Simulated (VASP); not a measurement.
# VASP 6.6.1 run: LiC

INCAR

```
ISMEAR = -1
IBRION = -1
LASPH = .TRUE.
NSW = 0
MAGMOM = 2 -2 2 2
ISPIN = 2
PREC = Accurate
SIGMA = 0.02
LCHARG = .FALSE.
LWAVE = .FALSE.
NBANDS = 15
GGA = PE
EDIFF = 1E-7
LREAL = .FALSE.
ENCUT = 520
NELM = 120
ISIF = 2
```

KPOINTS

```
KPOINTS created by Atomic Simulation Environment
0
Monkhorst-Pack
8 8 8
0 0 0
```

POSCAR

```
Li C
 1.0000000000000000
    -1.8431339385000001    2.4613676866000000    2.6626974811999999
     1.8431339385000001   -2.4613676866000000    2.6626974811999999
     1.8431339385000001    2.4613676866000000   -2.6626974811999999
 Li  C
   2   2
Cartesian
 -0.0000000000000002  2.4613676866000000  1.2717196950696255
  1.8431339385000003  0.0000000000000003  1.3909777861303740
 -0.0000000000000001  4.2968435536937060  0.0000000000000000
 -0.0000000000000000  0.6258918195062941 -0.0000000000000000
```

The recommended PBE PAW datasets give the neutral cell 14 valence electrons.

Command

```
mpirun -np 1 vasp_std
```

Problem. Predict the outcome of this run.

Solution. It converged. Results: pressure -0.4 GPa; largest force 0.77 eV/Å; magnetic moment of the cell 0.00 μB.

OSZICAR

```
N       E                     dE             d eps       ncg     rms          rms(c)
DAV:   1     0.527869221665E+02    0.52787E+02   -0.57747E+03  5640   0.870E+02
DAV:   2    -0.702200945711E+01   -0.59809E+02   -0.56609E+02  7261   0.202E+02
DAV:   3    -0.146205443236E+02   -0.75985E+01   -0.75407E+01 11018   0.456E+01
DAV:   4    -0.147401697859E+02   -0.11963E+00   -0.11961E+00  6506   0.838E+00
DAV:   5    -0.147423655832E+02   -0.21958E-02   -0.21957E-02  8617   0.863E-01    0.292E+01
DAV:   6    -0.208201424349E+02   -0.60778E+01   -0.65894E+00  9413   0.166E+01    0.124E+01
DAV:   7    -0.221819018174E+02   -0.13618E+01   -0.14600E+00  8748   0.937E+00    0.335E+00
DAV:   8    -0.222268997170E+02   -0.44998E-01   -0.31608E-01  7299   0.455E+00    0.138E+00
DAV:   9    -0.222407538374E+02   -0.13854E-01   -0.39871E-02  6529   0.178E+00    0.630E-01
DAV:  10    -0.222491149480E+02   -0.83611E-02   -0.10414E-02  6970   0.896E-01    0.189E-01
DAV:  11    -0.222510991409E+02   -0.19842E-02   -0.16621E-03  7551   0.371E-01    0.986E-02
DAV:  12    -0.222515245917E+02   -0.42545E-03   -0.56303E-04  6732   0.188E-01    0.501E-02
DAV:  13    -0.222516807781E+02   -0.15619E-03   -0.17929E-04  6627   0.122E-01    0.129E-02
DAV:  14    -0.222516874717E+02   -0.66936E-05   -0.15227E-05  7894   0.353E-02    0.540E-03
DAV:  15    -0.222516897630E+02   -0.22913E-05   -0.45770E-06  6592   0.185E-02    0.282E-03
DAV:  16    -0.222516905079E+02   -0.74492E-06   -0.10931E-06  7530   0.981E-03    0.102E-03
DAV:  17    -0.222516905752E+02   -0.67320E-07   -0.86016E-08  6951   0.297E-03
   1 F= -.22251691E+02 E0= -.22251691E+02  d E =-.633509E-11  mag=     0.0000
```

Standard output (part)

```
POSCAR found type information on POSCAR LiC
 POSCAR found :  2 types and       4 ions
 LDA part: xc-table for (Slater+PW92), standard interpolation
 POSCAR, INCAR and KPOINTS ok, starting setup
 WAVECAR not read
 entering main loop
```

The shifted mesh misses Γ, so a band edge there is missed.

On sound settings PBE gives a gap of 3.49 eV on its mesh and a pressure of -0.4 GPa for the intended cell.

Cost: the VASP run behind this (4 atoms in its input) needed 2.5 min (wall time) on one MPI rank of Intel Xeon Platinum 8488C. The host was shared with other jobs, which can slow a run.
